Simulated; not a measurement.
**FeAgO$_{2}$, several self-consistent solutions**

```xyz
8
Lattice="3.0391 1.7546 12.3933 -1.5195 0.8773 6.1967 0.0000 -1.7546 6.1967" Properties=species:S:1:pos:R:3 pbc="T T T"
Fe    0.0000    0.0000    9.2950
Ag    0.0000    0.0000    0.0000
O     0.0000    0.0000    2.0672
O     0.0000    0.0000   16.5228
Fe    1.5196    0.8773   15.4917
Ag    1.5195    0.8773    6.1967
O     1.5195    0.8773    8.2639
O     1.5196    0.8773   22.7195
```

Method: PBE with U_eff = 4.0 eV on Fe d (all-electron-ortho-atomic projectors), PAW datasets, plane waves to 420 eV, 4×8×8 Γ-centred mesh, fermi-dirac occupations of width 0.050 eV. The atoms are fixed and numbered as listed; spin is collinear, without spin-orbit coupling.

Different starts of the self-consistent cycle ended in different solutions. Their moments in μB:

```tsv
state	Fe1	Fe5	other atoms together	size of the net moment a cell
A	3.93	3.93	1.25	10.00
B	0.00	0.00	0.00	0.00
C	3.90	-3.90	0.00	0.00
```

Site moments are taken in small spheres that don't touch (radius about 0.4 of the atom's shortest bond), so those of the magnetic atoms read low, and they needn't add up to the net moment. State B was run without spin polarisation.

Task: Rank the states by energy at zero smearing.

Result: State C (antiparallel, compensated) is lowest; A (parallel moments) lies 7.9 meV above it, B (without moments) lies 483 meV above it, all counted an atom of the cell.

Task: Compare the parallel order A with the antiparallel order C.

Result: Between A and C the moments keep their size (3.93 against 3.90 μB in the mean), so the difference mostly measures the exchange between the flipped sites: the antiparallel order gains 32 meV for each Fe atom. The nearest flipped pair stands 3.04 Å apart. Flipped pairs are linked through O; the widest Fe–O–Fe angle among the nearer links is 97°, at 3.04 Å between the metal atoms.

Task: What does magnetism gain here?

Result: 483 meV an atom of the cell, or 1932 meV for each Fe atom, against state B, which has none. A run without spin would miss this and give wrong energies and forces. That state isn't the paramagnet, which keeps its moments, so this is no ordering energy, and a U raises it further by its penalty on part-filled orbitals.

The cell is that of a Crystallography Open Database entry, unchanged but doubled along one cell vector so that moments can oppose.

Caveats: only orders that fit this cell and collinear spins were tried, so the true order may need a larger cell or canted moments; atoms and cell are not relaxed, and each state would relax in its own way; the U is a value in common use, not computed for this crystal; the k mesh is coarse, so differences of a few meV are uncertain where a state is a metal; at this level the entry's cell stands at +6 GPa (positive in compression); one start a pattern, so a lower state of the same pattern may exist; the nearest magnetic atoms form triangles, which frustrates antiparallel coupling, so the true order may be non-collinear or need another cell.
